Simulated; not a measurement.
## A film clamped to a substrate in ScAl

The calculation used DFT r2SCAN, scalar-relativistic, plane waves, PAW. Cutoff 500 eV, Γ-centred 14×14×14 k-points, Gaussian smearing of 0.15 eV. No spin polarisation. Energies are free energies at this smearing, counted from the undisturbed cell; pressure is positive in compression.

The starting cell (as given, not relaxed at this level; it stands at 0.0 GPa, and it needn't be the usual structure):

```xyz
2
Lattice="3.3703 0.0000 0.0000 0.0000 3.3703 0.0000 0.0000 0.0000 3.3703" Properties=species:S:1:pos:R:3 pbc="T T T"
Sc    1.6852    1.6852    1.6852
Al    0.0000    0.0000    0.0000
```

The cell (2 atoms, V0 = 38.28 Å³) is strained by p along both x and y and by q along z, fractional coordinates fixed. τp = (1/V0) ∂E/∂p = (σxx + σyy)(1 + p)(1 + q) and τq = (1/V0) ∂E/∂q = σzz(1 + p)², with tension positive.

| p | q | ΔE (meV/atom) | τp (GPa) | τq (GPa) |
| --- | --- | --- | --- | --- |
| 0.000 | 0.000 | 0.00 | 0.05 | 0.02 |
| -0.015 | 0.000 | 4.66 | -5.36 | -2.28 |
| 0.015 | 0.000 | 4.50 | 4.90 | 2.12 |
| 0.000 | -0.015 | 1.32 | -2.17 | -1.53 |
| 0.000 | 0.015 | 1.29 | 2.21 | 1.39 |

Task: Get the second derivatives of the energy density.

Result: Central differences give A = ∂τp/∂p = 342 GPa (C11 + C22 + 2 C12), C = ∂τq/∂q = 97 GPa (C33) and the cross term B = ∂τq/∂p = 147 GPa (C13 + C23); ∂τp/∂q = 146 GPa must equal B, and any difference shows higher-order terms. The ions are clamped. In a cubic crystal C11 = C = 97, C12 = B/2 = 73 GPa and A should be 2(C11 + C12) = 341 GPa; the bulk modulus is (C11 + 2 C12)/3 = 81 GPa.

Task: A film of this crystal grows with z along the normal on a substrate that imposes p. How does its thickness respond, and what does the misfit cost?

Result: Count p and q from the stress-free cell. A free surface needs τq = 0, so q = −(B/C) p = -1.51 p. The energy density left is (A − B²/C) p²/2 = M p², with the biaxial modulus M = 60 GPa; a misfit of 1 % costs 0.72 meV/atom, against 2.04 meV/atom if the thickness were held.

In a metal these slopes depend on the k mesh and the smearing.

Letting the film adjust its thickness removes most of the misfit energy, lowering the cost at 1 % from 2.04 to 0.72 meV/atom. The reason is the small gap between C11 (97 GPa) and C12 (73 GPa): the crystal resists a change of volume much more than a tetragonal distortion. In-plane stretching is therefore largely, though not fully, offset by thinning along the normal.

This fits the CsCl-type geometry. A small volume-conserving tetragonal strain leaves the Sc–Al nearest-neighbour distances along the cube diagonals unchanged to first order, so the restoring force must come largely from more distant neighbours and from the band energy. Holding the fractional coordinates fixed costs nothing here, because both atoms sit at inversion centres and a uniform strain can't displace the sublattices against each other.

The positive biaxial modulus and C11 > C12 show resistance to the strains applied, but full elastic stability also requires C44, which these distortions don't probe.

Timing: 25 of the runs behind this (r2SCAN single point; inputs of 2 atoms) took 6.5 to 29 s of wall time each (median 22 s), on one thread of AMD EPYC (Zen 3) or Intel Xeon at 2.5 GHz (Skylake/Cascade Lake). Launch command: `dft run input.yaml --threads 1 --pin off --max-ram 2560MiB --backend cpu --events-out ev --progress --plain --runs-dir out`. The hosts were shared, and the program was a development build.
